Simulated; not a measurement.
# Zr: from pressures at one cell to lattice constants

```
CELL_PARAMETERS angstrom
-1.79085 1.79085 1.79085
1.79085 -1.79085 1.79085
1.79085 1.79085 -1.79085
ATOMIC_POSITIONS crystal
Zr 0.00000 0.00000 0.00000
```

Conventional cell: a = 3.582 Å, b = 3.582 Å, c = 3.582 Å, α = 90.00°, β = 90.00°, γ = 90.00°. Around Zr (atom 1) lie 8 Zr at 3.10 Å.

Structure from Materials Project entry mp-41 (possibly hypothetical), not relaxed further.

All-electron LAPW, scalar-relativistic.

The runs use a Γ-centred 13×13×13 k mesh, Fermi–Dirac smearing of 0.05 eV, basis error target 0.25 meV/atom, no spin polarisation.

With r²SCAN, a Birch–Murnaghan fit over five volumes gives V0 = 22.94 Å³/atom, B0 = 87.5 GPa and B0′ = 2.85. At the listed cell (22.97 Å³/atom) the functionals give these pressures:

| functional | P (GPa) |
| --- | --- |
| r²SCAN | -0.11 |
| LDA | -7.35 |
| PBEsol | -4.48 |
| PBE | -0.61 |

**Question.** Taking the stiffness at this cell, B = B0 + B0′P = 87.2 GPa, to hold for all functionals, estimate each one's zero-pressure volume for this shape.

**Answer.** Murnaghan's form from the cell, V0 = V (1 − B0′P/B)^(−1/B0′), gives LDA 21.30, PBEsol 21.90, PBE 22.82 Å³/atom, against 22.94 for r²SCAN; in length, LDA -2.4 %, PBEsol -1.5 %, PBE -0.2 % from r²SCAN. Each functional's own stiffness differs, by 20 to 30 % at times, and the shifts of volume are uncertain by as much.

Timing: 8 timed runs behind this needed 8.7 to 17 s of wall time each (median 13 s), on one thread of Arm Neoverse V1 (where recorded). Some hosts were shared with other jobs. The program was a development build.
